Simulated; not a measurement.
## Defect calculation, host GaP

Computed with an electronic-structure code, DFT PBE, scalar-relativistic, plane waves, PAW. (420 eV cutoff, 2×2×2 k-mesh, Gaussian smearing of 0.01 eV, collinear spin in charge 0 alone)

Host crystal, relaxed:

```
CELL_PARAMETERS angstrom
0.00000 2.75256 2.75256
2.75256 0.00000 2.75256
2.75256 2.75256 0.00000
ATOMIC_POSITIONS crystal
Ga 0.00000 0.00000 0.00000
P 0.75000 0.75000 0.75000
```

Supercell of 16 atoms, rows in host cell vectors: 0 -2 2; 0 0 2; -2 0 2. Atoms relax at the host's cell from a start displaced at random by 0.06 Å near the defect, so other minima may exist. The cell is small, so energies carry finite-size errors of tenths of an eV. The host's Kohn–Sham gap is 1.58 eV. Atoms are taken from and returned to the elements' standard states. Charged cells are corrected for image charges with the computed static dielectric tensor (mean 12.9) and aligned with the host's potential at far atoms (alignment terms reach 0.36 eV; the program doubts the alignment in some charges, where it is up to 0.36 eV). No band-filling term is added, and the Fermi level counts from the host's valence band top.

The defect is a foreign atom on a Ga site at (0.000, 0.000, 0.000) of the host cell.

| charge | E_f at the valence band top (eV) | over the neutral state (eV) | moment (μB) | largest move (Å) | atoms near the site |
| --- | --- | --- | --- | --- | --- |
| 0 | 1.45 | 0.00 | 0.25 | 0.10 | 1 P at 2.46 Å, 3 P at 2.48 Å |
| -1 | 2.02 | 0.57 | 0.00 | 0.08 | 4 P at 2.46 Å |

Among the charges computed the stable one is 0 at the valence band top, changing to -1 at 0.57 eV. In charge 0 the cell has partly filled bands: a level of the defect may be part filled, the carrier may sit in the host's bands, or levels may cross between the k points, so transitions that involve it are doubtful. Fractional moments come from partly filled bands of the small cell.

Task: Which element is it? Judge by the nearest distance in charge 0 and covalent radii.
A. Br
B. Cd
C. N
D. As
E. Al

Result: B. The nearest neighbour is P at 2.46 Å, and the summed covalent radii with P are 2.28 Å for Al, 2.26 Å for As, 2.27 Å for Br, 2.51 Å for Cd, 1.78 Å for N, so Cd fits best. Bonds can miss such sums by a tenth of an ångström or more.

Cost: 3 runs of about 7.3 core-minutes in all, on Intel Xeon Processor @ 2.70GHz (shared hosts).